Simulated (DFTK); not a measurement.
Crystal: Nd2O3.

```
Nd O
1.0
     3.84716    0.00000    0.00000
    -1.92358    3.33174    0.00000
     0.00000    0.00000    6.02042
Nd O
2 3
Direct
  0.33333 0.66667 0.24786
  0.66667 0.33333 0.75214
  0.00000 0.00000 0.00000
  0.33333 0.66667 0.64516
  0.66667 0.33333 0.35484
```

The cell is a database's computed one.

Base run:

```yaml
Program: DFTK 0.8.2
Functional: PBE
Potentials_or_basis: SPMS 1.0 (PBE) for O; PseudoDojo 0.4 nc-sr-04-3plus (PBE, 4f in the core) for Nd
Cutoff: 816 eV
k_mesh: 5 × 5 × 3
Occupations: fermi-dirac, width 0.05 eV
Spin: no spin polarisation
```

Its results: band gap on the k mesh 4.03 eV, indirect (least direct gap 4.50 eV); largest force 0.073 eV/Å.

Q: The run is repeated on the same cell with these changes: functional from PBE to PBEsol; potentials or basis from SPMS 1.0 (PBE) for O; PseudoDojo 0.4 nc-sr-04-3plus (PBE, 4f in the core) for Nd to PseudoDojo 0.4 stringent (PBEsol) for O; PseudoDojo 0.4 nc-sr-04-3plus (PBE, 4f in the core) for Nd; cutoff from 816 eV to 1252 eV. What comes out?

A: Band gap on the k mesh 3.93 eV, indirect (least direct gap 4.39 eV); largest force 0.174 eV/Å.

Caveats: spin-orbit coupling is left out, which moves the levels of the heavy elements; the mesh misses the band edges, which the band path finds closer together; the 4f electrons are frozen in the core as for a trivalent ion, so they carry no moment and show no levels.

Wall times with 5 atoms in the input: PBE band structure, 2.7 min; PBEsol band structure, 4.6 min. They ran on one thread of Intel Xeon Platinum 8488C (Sapphire Rapids). Launch command: `julia --threads=1 run.jl`. This isn't a like-for-like benchmark. The hosts were shared, so the times are rough.
